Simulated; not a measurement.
# CaF2 (Fluorite): the effect of functional

Crystal: CaF2 (Fluorite).

```
Ca F
1.0
     0.00000    2.76694    2.76694
     2.76694    0.00000    2.76694
     2.76694    2.76694    0.00000
Ca F
1 2
Direct
  0.00000 0.00000 0.00000
  0.75000 0.75000 0.75000
  0.25000 0.25000 0.25000
```

The cell isn't the ideal one: volume scaled by 1.04.

Alike in all runs:

```yaml
Program: an electronic-structure code
Task: single point
Potentials_or_basis: all-electron LAPW, scalar-relativistic
Basis_error_allowed: 0.002 eV/atom
k_mesh: 8 × 8 × 8
Occupations: fermi-dirac, width 0.05 eV
Spin: no spin polarisation
```

| functional | cutoff | gap on the mesh (eV) | pressure (GPa) |
| --- | --- | --- | --- |
| LDA | 233 eV (chosen from the basis error) | 6.69 | -9.0 |
| PBEsol | 234 eV (chosen from the basis error) | 6.88 | -4.7 |
| r2SCAN | 234 eV (chosen from the basis error) | ? | ? |

Question: What does the run with functional r2SCAN give?

Answer: gap on the mesh 7.72 eV; pressure -4.1 GPa.

A k mesh can miss the band edges.

Wall time of the runs with 3 atoms in the input: LDA single point, 2.8 s; PBEsol single point, 2.9 s; r2SCAN single point, 3.7 s. They ran on 2 threads of Arm Neoverse V2. Each time covers all that its run computed. The hosts were shared with other jobs. The program was a development build.
